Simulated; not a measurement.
# YPt3: stiffness from a series of strains

```xyz
4
Lattice="4.0761 0.0000 0.0000 0.0000 4.0761 0.0000 0.0000 0.0000 4.0761" Properties=species:S:1:pos:R:3 pbc="T T T"
Y     0.0000    0.0000    0.0000
Pt    0.0000    2.0381    2.0381
Pt    2.0381    0.0000    2.0381
Pt    2.0381    2.0381    0.0000
```

Atom numbers follow the list: Y1, Pt2, Pt3, Pt4.

The cell is COD entry 1538851, as deposited and not checked against the literature; nothing was relaxed.

Spin polarisation is left out, and whether a magnetic state lies lower isn't shown here.

Spin–orbit coupling is left out, though it moves levels of the heavy atoms by tenths of an eV or more.

Theory: DFT, PBEsol, all-electron LAPW, scalar-relativistic.

Settings: a Γ-centred 8×8×8 k mesh, Fermi–Dirac smearing of 0.08 eV, basis error target 0.5 meV/atom, no spin polarisation.

The strain is applied along the Cartesian axes of the cell as listed (the other components stay zero). Fractional coordinates are held (clamped ions).

σ is the change of stress from the unstrained cell, whose pressure is -1.71 GPa (positive in compression); in σ tension is positive, so slopes are stress–strain coefficients at that pressure. In a metal the k mesh adds noise.

Only quantities that a quadratic follows smoothly over the whole series are listed; rougher ones are left out.

```tsv
εxx = εyy	σzz (GPa)	σxx (GPa)
-0.0200	-6.62	-9.28
-0.0100	-3.15	-4.36
0.0000	0.00	0.00
0.0200	5.43	7.26
```

Question: Fit the series and read off the stiffness at zero strain.

Answer: Least-squares fits y = p0 + p1 x + p2 x² to the rows give σzz (GPa): p1 = 301, p2 = -1500; σxx (GPa): p1 = 413, p2 = -2500. So 2 C12 = 301 GPa and C11 + C12 = 413 GPa.

Question: One run, at εxx = εyy = 0.0100, is withheld. Predict its row.

Answer: The fits give 2.87, 3.89; the run gave 2.86, 3.86.

Timing: 5 timed runs behind this (inputs of 4 atoms) took 3 to 3.5 min of wall time each (median 3.2 min), on one thread of Arm Neoverse V1 or Arm Neoverse V2. Launch command: `dft run input.yaml --threads 1 --pin off --max-ram 4096MiB --backend cpu --events-out ev --progress --plain --runs-dir out`. The hosts were shared, and the program was a development build.
